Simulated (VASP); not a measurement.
# ZrS3 (P1) in VASP: a series of runs

Aim: see how the results for ZrS3 move with the level of theory and the settings. Levels: r2SCAN0, r2SCAN, PBE. Tasks: single point.

Everything below comes from runs of VASP 6.6.1. Logs are shortened: lines on timing, memory, paths and dates and some standing lists are left out, and cuts for length are marked.

## (1) The cell of the first run

The typed cell holds 32 atoms: a = 10.357 Å, b = 7.303 Å, c = 9.198 Å, α = 90.00°, β = 97.42°, γ = 90.00°.

The cell comes from a database or a generator and needn't be the stable form of this composition.

## (2) Single point, r2SCAN0 (supercell [2, 2, 1], atoms moved at random, drawn with an rms of 0.05 Å)

POSCAR

```
ZrS3
1.0
   10.3569685468      0.0000000000      0.0000000000
    0.0000000000      7.3032493200      0.0000000000
   -1.1882176588      0.0000000000      9.1208161970
Zr S
8 24
Direct
    0.3587460000      0.1283750000      0.3493000000
    0.3540140000      0.6287190000      0.3496810000
    0.8562030000      0.1273870000      0.3494120000
    0.8586790000      0.6251170000      0.3500120000
    0.1400640000      0.3743310000      0.6502010000
    0.1440030000      0.8751630000      0.6508250000
    0.6401170000      0.3739440000      0.6518140000
    0.6419610000      0.8803160000      0.6550980000
    0.2303890000      0.3672400000      0.1756130000
    0.2371670000      0.8758780000      0.1769020000
    0.7443000000      0.3704320000      0.1749450000
    0.7444750000      0.8776570000      0.1783680000
    0.2602660000      0.1182300000      0.8243630000
    0.2617500000      0.6199580000      0.8215650000
    0.7614460000      0.1211190000      0.8234890000
    0.7617780000      0.6251460000      0.8221470000
    0.3829090000      0.3786610000      0.5538490000
    0.3785090000      0.8780050000      0.5511440000
    0.8839600000      0.3705970000      0.5558020000
    0.8808920000      0.8698700000      0.5517610000
    0.1187180000      0.1261210000      0.4439760000
    0.1155480000      0.6258200000      0.4456710000
    0.6189920000      0.1281200000      0.4417830000
    0.6195560000      0.6300310000      0.4462280000
    0.0606150000      0.1280900000      0.8249280000
    0.0649040000      0.6235820000      0.8192200000
    0.5628420000      0.1231690000      0.8266450000
    0.5629780000      0.6183010000      0.8201630000
    0.4394510000      0.3777920000      0.1738000000
    0.4373060000      0.8768300000      0.1774460000
    0.9396350000      0.3760540000      0.1755940000
    0.9355330000      0.8793370000      0.1685020000
```

INCAR.step1

```
SYSTEM = ZrS3
  PREC = Accurate
  ENCUT = 520
  EDIFF = 1E-5
  ISMEAR = 0
  SIGMA = 0.05
  LREAL = Auto
  LASPH = .TRUE.
  NELM = 80
  ALGO = Normal
  ISIF = 2
  LWAVE = .TRUE.
  NBANDS = 142
  NSIM = 4
  GGA = PE
  LUSENCCL = .FALSE.
```

INCAR.step2

```
SYSTEM = ZrS3
  PREC = Accurate
  ENCUT = 520
  EDIFF = 1E-5
  ISMEAR = 0
  SIGMA = 0.05
  LREAL = Auto
  LASPH = .TRUE.
  NELM = 80
  ALGO = Normal
  ISIF = 2
  LWAVE = .FALSE.
  LCHARG = .FALSE.
  METAGGA = R2SCAN
  LHFCALC = .TRUE.
  AEXX = 0.25
  LMIXTAU = .TRUE.
  PRECFOCK = Fast
  HFRCUT = -1
  NBANDS = 142
  NSIM = 4
  ISTART = 1
  LUSENCCL = .FALSE.
```

KPOINTS

```
Automatic mesh
0
G
  1 1 1
  0 0 0
```

Potentials or basis: VASP PAW PBE potentials, release 64 (Zr_sv, S).

Started as:

```bash
> cat potpaw_PBE.64/Zr_sv/POTCAR potpaw_PBE.64/S/POTCAR > POTCAR
> cp INCAR.step1 INCAR
> mpirun -np 1 vasp_gam > vasp.out
> cp INCAR.step2 INCAR
> mpirun -np 1 vasp_gam > vasp.out
```

OUTCAR:

```text
SYSTEM = ZrS3
   PREC = Accurate
   ENCUT = 520
   EDIFF = 1E-5
   ISMEAR = 0
   LREAL = Auto
   LASPH = .TRUE.
   NELM = 80
   ISIF = 2
   METAGGA = R2SCAN
   LHFCALC = .TRUE.
   AEXX = 0.25
   PRECFOCK = Fast
   ISTART = 1

 ion  position               nearest neighbor table
   1  0.359  0.128  0.349-  18 2.59   9 2.61  17 2.61  30 2.62  29 2.64  10 2.64  23 2.72  21 2.74
                             2 3.65   2 3.65
   2  0.354  0.629  0.350-  18 2.59  10 2.60  17 2.61  30 2.62  29 2.67   9 2.71  22 2.73  24 2.78
                             1 3.65   1 3.65
   3  0.856  0.127  0.349-  11 2.57  12 2.58  19 2.59  20 2.64  31 2.64  32 2.66  23 2.70  21 2.75
                             4 3.64   4 3.67
   4  0.859  0.625  0.350-  20 2.57  12 2.61  31 2.63  11 2.64  19 2.64  32 2.69  22 2.69  24 2.74
                             3 3.64   3 3.67
   5  0.140  0.374  0.650-  26 2.58  14 2.60  21 2.61  25 2.61  22 2.62  13 2.66  19 2.68  17 2.77
                             6 3.65   6 3.66
   6  0.144  0.875  0.651-  13 2.58  26 2.60  22 2.61  21 2.63  14 2.63  25 2.66  18 2.70  20 2.76
                             5 3.65   5 3.66
   7  0.640  0.374  0.652-  28 2.56  23 2.63  16 2.63  27 2.63  15 2.64  24 2.65  17 2.70  19 2.78
                             8 3.61   8 3.70
   8  0.642  0.880  0.655-  15 2.55  27 2.58  16 2.62  28 2.64  24 2.64  23 2.66  20 2.76  18 2.77
                             7 3.61   7 3.70
   9  0.230  0.367  0.176-  29 2.17   1 2.61   2 2.71
  10  0.237  0.876  0.177-  30 2.07   2 2.60   1 2.64
  11  0.744  0.370  0.175-  31 2.02   3 2.57   4 2.64
  12  0.744  0.878  0.178-  32 1.99   3 2.58   4 2.61
  13  0.260  0.118  0.824-  25 2.07   6 2.58   5 2.66
  14  0.262  0.620  0.822-  26 2.04   5 2.60   6 2.63
  15  0.761  0.121  0.823-  27 2.06   8 2.55   7 2.64
  16  0.762  0.625  0.822-  28 2.06   8 2.62   7 2.63
  17  0.383  0.379  0.554-   2 2.61   1 2.61   7 2.70   5 2.77
  18  0.379  0.878  0.551-   2 2.59   1 2.59   6 2.70   8 2.77
  19  0.884  0.371  0.556-   3 2.59   4 2.64   5 2.68   7 2.78
  20  0.881  0.870  0.552-   4 2.57   3 2.64   6 2.76   8 2.76
  21  0.119  0.126  0.444-   5 2.61   6 2.63   1 2.74   3 2.75
  22  0.116  0.626  0.446-   6 2.61   5 2.62   4 2.69   2 2.73
  23  0.619  0.128  0.442-   7 2.63   8 2.66   3 2.70   1 2.72
  24  0.620  0.630  0.446-   8 2.64   7 2.65   4 2.74   2 2.78
  25  0.061  0.128  0.825-  13 2.07   5 2.61   6 2.66
  26  0.065  0.624  0.819-  14 2.04   5 2.58   6 2.60
  27  0.563  0.123  0.827-  15 2.06   8 2.58   7 2.63
  28  0.563  0.618  0.820-  16 2.06   7 2.56   8 2.64
  29  0.439  0.378  0.174-   9 2.17   1 2.64   2 2.67
  30  0.437  0.877  0.177-  10 2.07   1 2.62   2 2.62
  31  0.940  0.376  0.176-  11 2.02   4 2.63   3 2.64
  32  0.936  0.879  0.169-  12 1.99   3 2.66   4 2.69

  LATTYP: Found a simple monoclinic cell.
 ALAT       =     9.1978883068
 B/A-ratio  =     0.7940136993
 C/A-ratio  =     1.1260159073
 COS(beta)  =    -0.1291837451

  Lattice vectors:

 A1 = (  -1.1882176588,   0.0000000000,   9.1208161970)
 A2 = (   0.0000000000,  -7.3032493200,   0.0000000000)
 A3 = (  10.3569685468,   0.0000000000,   0.0000000000)

Analysis of symmetry for initial positions (statically):
=====================================================================
 Subroutine PRICEL returns:
 Original cell was already a primitive cell.

 Routine SETGRP: Setting up the symmetry group for a
 simple monoclinic supercell.

 Subroutine GETGRP returns: Found  1 space group operations
 (whereof  1 operations were pure point group operations)
 out of a pool of  4 trial point group operations.

The static configuration has the point symmetry C_1 .

Analysis of symmetry for dynamics (positions and initial velocities):
=====================================================================
 Subroutine PRICEL returns:
 Original cell was already a primitive cell.

 Routine SETGRP: Setting up the symmetry group for a
 simple monoclinic supercell.

 Subroutine GETGRP returns: Found  1 space group operations
 (whereof  1 operations were pure point group operations)
 out of a pool of  4 trial point group operations.

The dynamic configuration has the point symmetry C_1 .

 Subroutine INISYM returns: Found  1 space group operations
 (whereof  1 operations are pure point group operations),
 and found     1 'primitive' translations

----------------------------------------------------------------------------------------

                                     Primitive cell

  volume of cell :     689.8942

  direct lattice vectors                    reciprocal lattice vectors
    10.356968547  0.000000000  0.000000000     0.096553349 -0.000000000  0.012578523
     0.000000000  7.303249320  0.000000000     0.000000000  0.136925354 -0.000000000
    -1.188217659  0.000000000  9.120816197     0.000000000  0.000000000  0.109639311

  length of vectors
    10.356968547  7.303249320  9.197888307     0.097369238  0.136925354  0.109639311

  position of ions in fractional coordinates (direct lattice)
     0.358746000  0.128375000  0.349300000
     0.354014000  0.628719000  0.349681000
     0.856203000  0.127387000  0.349412000
     0.858679000  0.625117000  0.350012000
     0.140064000  0.374331000  0.650201000
     0.144003000  0.875163000  0.650825000
[... 24 lines left out ...]
     0.939635000  0.376054000  0.175594000
     0.935533000  0.879337000  0.168502000

  ion indices of the primitive-cell ions
   primitive index   ion index
                 1           1
                 2           2
                 3           3
                 4           4
                 5           5
                 6           6
[... 24 lines left out ...]
                31          31
                32          32

----------------------------------------------------------------------------------------

 KPOINTS: Automatic mesh

Automatic generation of k-mesh.
 Grid dimensions read from file:
 generate k-points for:    1    1    1

 Generating k-lattice:

  Cartesian coordinates                     Fractional coordinates (reciprocal lattice)
     0.096553349 -0.000000000  0.012578523     1.000000000  0.000000000  0.000000000
     0.000000000  0.136925354 -0.000000000     0.000000000  1.000000000  0.000000000
     0.000000000  0.000000000  0.109639311     0.000000000  0.000000000  1.000000000

  Length of vectors
     0.097369238  0.136925354  0.109639311

  Shift w.r.t. Gamma in fractional coordinates (k-lattice)
     0.000000000  0.000000000  0.000000000

 Subroutine IBZKPT returns following result:
 ===========================================

 Found      1 irreducible k-points:

 Following reciprocal coordinates:
            Coordinates               Weight
  0.000000  0.000000  0.000000      1.000000
   k-points           NKPTS =      1   k-points in BZ     NKDIM =      1   number of bands    NBANDS=    142
   number of dos      NEDOS =    301   number of ions     NIONS =     32
   total plane-waves  NPLWV = 302400
   dimension x,y,z NGX =    80 NGY =   54 NGZ =   70
   dimension x,y,z NGXF=   160 NGYF=  108 NGZF=  140
   ions per type =               8  24
   NGX,Y,Z   is equivalent  to a cutoff of  12.84, 12.29, 12.65 a.u.
   NGXF,Y,Z  is equivalent  to a cutoff of  25.68, 24.58, 25.30 a.u.
 SYSTEM =  ZrS3
   PREC   = accura    normal or accurate (medium, high low for compatibility)
   ISTART =      1    job   : 0-new  1-cont  2-samecut
   ICHARG =      0    charge: 1-file 2-atom 10-const
   ISPIN  =      1    spin polarized calculation?
   LNONCOLLINEAR =      F non collinear calculations
   LSORBIT =      F    spin-orbit coupling
   LASPH  =      T    aspherical Exc in radial PAW
   ENCUT  =  520.0 eV  38.22 Ry    6.18 a.u.  19.26 13.58 17.10*2*pi/ulx,y,z
   NELM   =     80;   NELMIN=  2; NELMDL=  0     # of ELM steps
   EDIFF  = 0.1E-04   stopping-criterion for ELM
   LREAL  =      T    real-space projection
   EDIFFG = 0.1E-03   stopping-criterion for IOM
   NSW    =      0    number of steps for IOM
   IBRION =     -1    ionic relax: 0-MD 1-quasi-New 2-CG
   NFREE  =      0    steps in history (QN), initial steepest desc. (CG)
   ISIF   =      2    stress and relaxation
   ISYM   =      3    0-nonsym 1-usesym 2-fastsym
   POTIM  = 0.5000    time-step for ionic-motion
   TEBEG  =    0.0;   TEEND  =   0.0 temperature during run
   PSTRESS=    0.0 pullay stress
   NELECT =     240.0000    total number of electrons
   NUPDOWN=      -1.0000    fix difference up-down
   EMIN   =  10.00;   EMAX   =-10.00  energy-range for DOS
   EFERMI =   0.00;   METHOD = LEGACY
   ISMEAR =     0;   SIGMA  =   0.05  broadening in eV -4-tet -1-fermi 0-gaus
   EFERMI_NEDOS =   21; number of points for ismear=-14 and -15
   IALGO  =     38    algorithm
   IMIX   =      1    mixing-type and parameters
     AMIX     =   0.40;   BMIX     =  1.00
     AMIX_MAG =   1.60;   BMIX_MAG =  1.00
  volume/ion in A,a.u.               =      21.56       145.49
  Fermi-wavevector in a.u.,A,eV,Ry     =   1.151378  2.175788 18.036838  1.325670
  Thomas-Fermi vector in A             =   2.288036
   LORBIT       =      0    0 simple, 1 ext, 2 COOP (PROOUT), +10 PAW based schemes
   METAGGA = R2SCAN    functional components
   LHFCALC =     T    Hartree Fock is set to
   PRECFOCK=fast      Normal, Fast or Accurate (Low or Medium for compatibility)
   ENCUT4O =  -1.0   cutoff for four orbital integrals eV
   NKREDX  =     1    reduce k-point grid by
   NKREDY  =     1    reduce k-point grid by
   NKREDZ  =     1    reduce k-point grid by
   AEXX    =    0.2500 exact exchange contribution
   HFSCREEN=    0.0000 screening length (either q_TF or 0.3 A-1)
   HFSCREENC=   0.0000 screening length for correlation (either q_TF or 0.3 A-1)
   ENCUTFOCK=  -1.0 apply spherical cutoff to Coloumb kernel
   IVDW    =     0    specifies the selected vdW correction
   LEPSILON=     F    determine dielectric tensor
   LRPA    =     F    only Hartree local field effects (RPA)
 non-spin polarized calculation
 Gauss-broadening in eV      SIGMA  =   0.05
  energy-cutoff  :      520.00
  volume of cell :      689.89
 maximum number of plane-waves:      9276
 NGX is ok and might be reduce to    80
  NGX = 40; NGY = 28; NGZ = 36

 number of electron     239.9999991 magnetization

 Free energy of the ion-electron system (eV)
  ---------------------------------------------------
  ext. energy  EPLUGINS =         0.00000000
  ---------------------------------------------------
  free energy    TOTEN  =      -427.90816242 eV

  energy without entropy =     -427.90816242  energy(sigma->0) =     -427.90816242

 E-fermi :   4.0952     XC(G=0):  -7.9476

 val. band max:        3.7102486273   @ k =   0.0000   0.0000   0.0000
 cond. band min:       6.9016939368   @ k =   0.0000   0.0000   0.0000
 fundamental gap:      3.1914453095
 Fermi energy:         4.0951783891

 k-point     1 :       0.0000    0.0000    0.0000
  band No.  band energies     occupation
      1     -49.5138      2.00000
      2     -49.5022      2.00000
      3     -49.4966      2.00000
      4     -49.4268      2.00000
      5     -49.4151      2.00000
      6     -49.4131      2.00000
[... 124 lines left out ...]
    131       8.8490      0.00000
    132       8.8604      0.00000
 [bands above 132 left out]

------------------------ aborting loop because EDIFF is reached ----------------------------------------

  FORCE on cell =-STRESS in cart. coord.  units (eV):
  Direction    XX          YY          ZZ          XY          YZ          ZX
  --------------------------------------------------------------------------------------
  -------------------------------------------------------------------------------------
  Total       -4.6148349    -12.7365699    -12.8927987     -0.1538752      1.9769558      0.6109769
  in kB      -10.7172722    -29.5788018    -29.9416201     -0.3573524      4.5911877      1.4189037
  external PRESSURE =     -23.4125647 kB  Pullay stress =       0.0000000 kB

 VOLUME and BASIS-vectors are now :
 -----------------------------------------------------------------------------
  energy-cutoff  :      520.00
  volume of cell :      689.89
      direct lattice vectors                 reciprocal lattice vectors
    10.356968547  0.000000000  0.000000000     0.096553349 -0.000000000  0.012578523
     0.000000000  7.303249320  0.000000000     0.000000000  0.136925354 -0.000000000
    -1.188217659  0.000000000  9.120816197     0.000000000  0.000000000  0.109639311

 POSITION                                       TOTAL-FORCE (eV/Angst)
 -----------------------------------------------------------------------------------
      3.30048      0.93755      3.18590        -0.150022      0.054620     -0.933493
      3.25101      4.59169      3.18938         0.255236     -0.420104     -0.995786
      8.45249      0.93034      3.18692         0.629769     -0.180433     -0.566448
      8.47742      4.56539      3.19240         0.058828      0.055073     -0.841346
      0.67806      2.73383      5.93036         0.374614     -0.294500      0.468682
      0.71811      6.39153      5.93606        -0.307054      0.076583      0.405176
[... 24 lines left out ...]
      9.52313      2.74642      1.60156        -0.353587      0.041194      0.541253
      9.48907      6.42202      1.53688         0.271529     -0.058979      0.693167
 -----------------------------------------------------------------------------------
    total drift:                               -0.001162      0.008536      0.008380

  FREE ENERGIE OF THE ION-ELECTRON SYSTEM (eV)
  ---------------------------------------------------
  free  energy   TOTEN  =      -427.9081624232 eV

  energy  without entropy=     -427.9081624232  energy(sigma->0) =     -427.90816242
```

It took 1.8 min on 1 × NVIDIA H100 80GB with 1 thread of AMD EPYC 7R13 (Zen 3), shared host; peak memory 1.5 GiB.

These settings aren't checked as converged: the numbers below hold their error.

What came out:

| Item | Value |
| --- | --- |
| Free energy | -427.9082 eV |
| Pressure | -2.3 GPa |
| Largest force | 2.540 eV/Å |
| Band gap on the k mesh | 3.19 eV |

Caveat: the k mesh is coarse (spacing up to 0.86 Å⁻¹), so the values aren't converged, least of all with exact exchange; the PAW data sets were made with another functional, which shifts forces and pressure a little; an odd mesh through Γ misses points on the zone boundary, where band edges often lie.

[end of part 1 of 2]
